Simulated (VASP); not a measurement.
Write the native input for VASP 6.6.1 that does the following.

```yaml
Task: single point
Functional: PBE
Potentials_or_basis: VASP PAW PBE potentials, release 64 (Au, Y_sv)
Cutoff: 520 eV
k_mesh: 8 × 8 × 8
Occupations: fermi-dirac, width 0.05 eV
Spin: no spin polarisation
Further_INCAR_settings: ALGO = Normal; EDIFF = 1e-07; NBANDS = 18
```

The structure of YAu lies in POSCAR:

```
YAu
1.0
    3.5590000000      0.0000000000      0.0000000000
    0.0000000000      3.5590000000      0.0000000000
    0.0000000000      0.0000000000      3.5590000000
Au Y
1 1
Direct
   -0.0019560000     -0.0047170000      0.0183350000
    0.5017860000      0.4887540000      0.5046700000
```

The cell isn't the ideal one: atoms moved at random, drawn with an rms of 0.05 Å.

One way to write it, as run:

INCAR

```
PREC     = Accurate       # precision mode
ENCUT    = 520            # plane-wave cutoff, eV
EDIFF    = 1E-7           # SCF threshold, eV
ISMEAR   = -1             # smearing method
SIGMA    = 0.05           # smearing width, eV
LREAL    = False          # projectors in reciprocal space
LASPH    = True           # aspherical terms in the spheres
NELM     = 100            # most SCF steps
ALGO     = Normal         # electronic algorithm
ISIF     = 2              # what is computed and relaxed
LWAVE    = False          # write WAVECAR
LCHARG   = True           # write CHGCAR
GGA      = PE             # functional
LELF     = True           # ELF
LVHAR    = True         
NBANDS   = 18             # bands
```

KPOINTS

```
regular mesh
0
Gamma
  8 8 8
```

Potentials or basis: VASP PAW PBE potentials, release 64 (Au, Y_sv).

The run is started by

```console
$ cat potpaw_PBE.64/Au/POTCAR potpaw_PBE.64/Y_sv/POTCAR > POTCAR
$ mpirun -np 1 vasp_std > vasp.out
```

It gave:

```
Pressure               : 3.3 GPa
Largest force          : 0.154 eV/Å
Band gap on the k mesh : none (metal or under the smearing width)
```

Wall time 110 s on 1 thread of AMD EPYC 9R45 (Zen 5), with other jobs on the host, peak memory 0.33 GiB.
